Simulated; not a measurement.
**ZrSi: how the free axis answers a strain**

ZrSi, Cmcm, a = 3.772 Å, b = 9.961 Å, c = 3.770 Å. The structure is a COD entry; whether it is the stable form wasn't checked. The program: PBE, PAW, 420 eV, Γ-centred 10×4×10 mesh on 8 atoms, Gaussian smearing 0.10 eV; no spin polarisation. Series: uniaxial strain along a, with b, c and atoms relaxed; x is the strain in per cent. y is the change of c in per cent of 3.770 Å.

| x (%) | y (%) |
| --- | --- |
| -4.5 | ? |
| -3.0 | 1.34 |
| -1.5 | 0.64 |
| 0.0 | 0.00 |
| 1.5 | -0.73 |
| 3.0 | -1.37 |
| 4.5 | -1.98 |

Q: Fit y = c1 x + c2 x² to the other rows, say what c1 measures, and predict the missing y.

A: Least squares on the rows shown. y = −0.4474 x + 0.0003480 x². So −c1 = 0.447 is Poisson's ratio for this pair of axes. Along b the same runs (not shown) give 0.11. With a term in x³ added, the coefficient of x becomes -0.4656, 4 % more, which shows how far this figure hangs on the form. At x = -4.5 the fit asked for gives 2.02 %. The run gave 2.07 %, so the fit is 0.05 % too low, within twice the rms miss on the fitted rows (0.04 %).

Wall times with 8 atoms in the input, where recorded: PBE single point, 28 s; PBE cell relaxation (6 runs), 2.7 to 4.3 min each. They ran on one thread of Arm Neoverse V2. The times give a sense of scale, and aren't a controlled comparison. The hosts were shared, so the times are rough. The program was a development build.
